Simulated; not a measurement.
# Questions on the electronic state of OsO₂

We look at OsO₂: a measured crystal structure (space group P4_2/mnm), with 6 atoms per cell. Sizeable forces remain on the atoms, so the positions aren't those of the computed minimum. Source: COD entry 1538149, which need not be the ambient phase.

```
O Os
1.0
     4.51900    0.00000    0.00000
     0.00000    4.51900    0.00000
     0.00000    0.00000    3.19600
O Os
4 2
Direct
  0.31300 0.31300 0.00000
  0.18700 0.81300 0.50000
  0.68700 0.68700 0.00000
  0.81300 0.18700 0.50000
  0.00000 0.00000 0.00000
  0.50000 0.50000 0.50000
```

Numbers behind element symbols give the atom's place in this list.

The calculation used DFT, PBE+U, PAW, plane waves, scalar-relativistic (development build ahead of 0.2.0).

| Setting | Value |
| --- | --- |
| Hubbard term (Dudarev form) | U − J = 1.5 eV on Os d, on Löwdin-orthonormalised all-electron atomic orbitals |
| Plane-wave cutoff | 420 eV |
| k-point mesh | 5×5×6 (Γ-centred) |
| Occupations | Fermi–Dirac smearing, 0.1 eV |
| Valence electrons | 56 |

A static U favours moments and orbital order; the result depends on U and need not be the measured state.

Only collinear orders within this cell were tried; the true ground state may need a larger cell.

In a plain SCF nothing is tried after convergence.

Question: Which state comes out lowest among 5 converged runs with various starts and settings? Give the order, the site moments and the gap.

Answer: Non-magnetic, no gap on the k-mesh.

Question: Which atoms feel the largest force in the lowest state, and how large is it?

Answer: O1, O2, O3, O4: 0.96 eV/Å.

The run was started with:
```sh
dft run input.yaml --threads 2 --pin off --max-ram 5120MiB --backend cpu --events-out ev --progress --plain --runs-dir out
```

Machine: 2 threads of Arm Neoverse V2, with other jobs on the host.

Question: About how long does the run “spin on, no moments given (the program may seed its own), plain SCF” take there, and how much memory does it need?

Answer: 4.5 s, 0.42 GiB (13 iterations, 24 k-points after symmetry).
